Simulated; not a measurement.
**SrGaSiH: reading a single point**

```
CELL_PARAMETERS angstrom
2.11405 3.66165 0.00000
-2.11405 3.66165 0.00000
0.00000 0.00000 5.05029
ATOMIC_POSITIONS crystal
Sr 0.00000 0.00000 0.00000
Ga 0.66670 0.66660 0.54940
H 0.66670 0.66660 0.90310
Si 0.33330 0.33340 0.44440
```

Level: r2SCAN, no spin polarisation; 500 eV; 7×7×5 Γ-centred mesh; tetrahedron occupations; fixed geometry.

Electronic structure: The gap is 0.71 eV, indirect (the least direct gap found is 1.34 eV).
Forces: The largest is on H3: 0.19 eV/Å, components (0.00, 0.00, -0.19). It makes 0° with the line to a nearest neighbour, Ga2 at 1.79 Å, pointing towards it.
Charges: Bader charges in e: Sr +1.44, Ga +0.15, Si -0.98, H -0.62. In the mean Sr gives up most and Si takes most.
Stress: The pressure is -2.6 GPa (compression positive), so with the atoms held at these fractions the cell would first shrink.
Formation energy: -0.51 eV an atom against the elements' usual phases (free molecules for gases, crystals otherwise, with no correction for O₂ or N₂), so it is bound against them; other compounds may still compete. Relaxing would lower it.
Contacts: Ga–H at 1.79 Å: least valence density 0.49 e/Å³ and ELF 0.43 there. Sr–H at 2.49 Å: least valence density 0.14 e/Å³ and ELF 0.08 there, a closed-shell (ionic or weak) contact. These are pseudo-fields; inside the PAW spheres they differ from the all-electron ones.

Origin: a database entry at a rescaled volume. Caveats: empty levels are not fully converged; the mesh misses a band edge that the path finds; forces and stress under tetrahedra may miss the slope of the energy.

Time and hardware: the run behind this (4 atoms in its input) took 98 s (wall time) on one thread of Intel Xeon Platinum 8259CL (Skylake/Cascade Lake), with a peak memory of 0.69 GiB. Command: `dft run input.yaml --threads 1 --pin off --max-ram 2560MiB --backend cpu --events-out ev --progress --plain --runs-dir out`. The host was shared, and the program was a development build.
